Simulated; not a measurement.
**HgS: changes ranked by their effect on the pressure**

```xyz
2
Lattice="0.0000 2.9290 2.9290 2.9290 0.0000 2.9290 2.9290 2.9290 0.0000" Properties=species:S:1:pos:R:3 pbc="T T T"
Hg    0.0000    0.0000    0.0000
S     4.3935    4.3935    4.3935
```

Atoms are numbered in the order listed.

The cell is COD entry 1011368, as deposited and not checked against the literature; nothing was relaxed.

The calculation used DFT, PBE, all-electron LAPW, scalar-relativistic.

Numerical set-up: a Γ-centred 8×8×8 k mesh, Fermi–Dirac smearing of 0.02 eV, basis error target 1 meV/atom, no spin polarisation.

Spin–orbit coupling is off unless a change turns it on.

In this reference run the pressure is 4.0 GPa (positive in compression). Each change below is made alone, on the same k mesh, with fractional coordinates held unless an atom is moved; x, y and z are the Cartesian axes.

**Question.** One change shifts the pressure by -1.8 GPa. Which?
A. no relativity
B. volume scaled by 0.98
C. volume scaled by 1.02
D. functional r2scan
E. functional pbesol
F. spin-orbit coupling on

**Answer.** D. The others give: volume scaled by 1.02, -1.3 GPa; spin-orbit coupling on, -0.7 GPa; no relativity, +7.3 GPa; functional pbesol, -3.5 GPa; volume scaled by 0.98, +1.5 GPa.

Time and hardware: 7 timed runs behind this (inputs of 2 atoms) took 6.5 s to 2.1 min of wall time each (median 22 s), on one thread (processor not recorded). The program was a development build.
